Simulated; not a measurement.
**Debugging a calculation of Hf2Si**

Someone meant to compute Hf2Si with r2SCAN, plane waves and PAW and wrote this input.

```yaml
crystal:
  lattice:
    - [-3.275352224, 3.275352224, 2.582823393]
    - [3.275352224, -3.275352224, 2.582823393]
    - [3.275352224, 3.275352224, -2.582823393]
  atoms:
    - { symbol: Hf, position: [0.84351362, 0.65648638, 0.5] }
    - { symbol: Hf, position: [0.34351362, 0.84351362, 0.18702724] }
    - { symbol: Hf, position: [0.15648638, 0.34351362, 0.5] }
    - { symbol: Hf, position: [0.65648638, 0.15648638, 0.81297276] }
    - { symbol: Si, position: [0.75, 0.75, 0.0] }
    - { symbol: Si, position: [0.25, 0.25, 0.0] }
basis:
  ecutwfc: 500
kpoints:
  mp_grid: { grid: [10, 10, 10] }
hamiltonian:
  xc: r2scan
scf:
  occupations: { method: gaussian, width: 0.1 }
  max_iter: 12
  convergence: { dr2_threshold: "1e-19 eV" }
output:
  forces: true
  stress: true
  eigenvalues: true
```

Command:

```bash
dft run input.yaml --threads 1 --pin off --max-ram 2560MiB --backend cpu --events-out ev --progress --plain --runs-dir out
```

The program printed (HF is the Harris–Foulkes energy, dr2 the density residual in eV):

```text
Pseudopotential: Hf, paw, valence charge 26, recommended cutoff 500 eV (meta_gga)
Pseudopotential: Si, paw, valence charge 4, recommended cutoff 500 eV (meta_gga)
Crystal: 6 atoms, lattice volume = 110.833 Å³
Basis set: ecut = 500 eV, 2829 PW (Γ), exchange–correlation on 160×160×160 points (64 copies of the dense FFT grid, shifted against one another)
Bands: 68, of which v1, the nominal top of the filled ones, is band 56 counted from 1 (55 counted from 0)
Symmetry: 16 space group operations
Space group: I4/mcm (ITA 140), of the structure as read, at distance tolerance 4.8e-5 Å
k-points: 102 of 1000
PAW frozen core: Hf, regenerated for the run's functional (the file was generated under x = pbe(κ = 0.804, μ = 0.2195), c = pbe(β = 0.0667))
PAW frozen core: Si, regenerated for the run's functional (the file was generated under x = pbe(κ = 0.804, μ = 0.2195), c = pbe(β = 0.0667))
Initial density: superposition of atomic densities, corrected by the library's trained network
SCF iter   1: HF=-64215.070833 eV  Δρ=8.43e-3  dr2=4.53e-2  dr2_τ=1.08e-1
SCF iter   2: HF=-64215.127328 eV  Δρ=3.89e-3  dr2=1.79e-2  dr2_τ=3.24e-3
SCF iter   3: HF=-64215.124868 eV  Δρ=3.14e-3  dr2=1.02e-2  dr2_τ=4.70e-4
SCF iter   4: HF=-64215.126169 eV  Δρ=4.44e-4  dr2=1.30e-4  dr2_τ=2.94e-5
   ...
SCF iter  10: HF=-64215.126181 eV  Δρ=1.62e-7  dr2=3.36e-11  dr2_τ=8.53e-13
SCF iter  11: HF=-64215.126181 eV  Δρ=5.42e-8  dr2=2.45e-12  dr2_τ=4.00e-13
SCF iter  12: HF=-64215.126181 eV  Δρ=1.40e-8  dr2=3.11e-13  dr2_τ=5.03e-15
Error: did not converge after 12 iterations: onsite_residual = 4.47e-13 (threshold 1.00e-19), under the density mixer `msr1`, which `scf.mixing.algorithm: auto` chose by the deck's other keys (type `scf.mixing.algorithm: msr1` to keep it); raise `scf.max_iter`, which need not help a stalled SCF …
```

Task: Which fault does the input hold?
A. An SCF threshold too tight for the iterations allowed
B. Cartesian positions typed as fractional ones
C. A relaxation cut at too few steps
D. No empty bands beside a smearing
E. No spin polarisation on a magnet

Result: A. The residual can't fall so far within the iterations allowed. The cure is the default threshold.

Mended input, as a difference:

```diff
 scf:
-  max_iter: 12
-  convergence: { dr2_threshold: "1e-19 eV" }
```

The mended run converges, with a pressure of 0.45 GPa, a largest force of 0.012 eV/Å.

The mended run took 95 s on 1 thread of Oxide Virtual Turin-like Processor (Zen 5) (shared host), peak memory 1.1 GiB.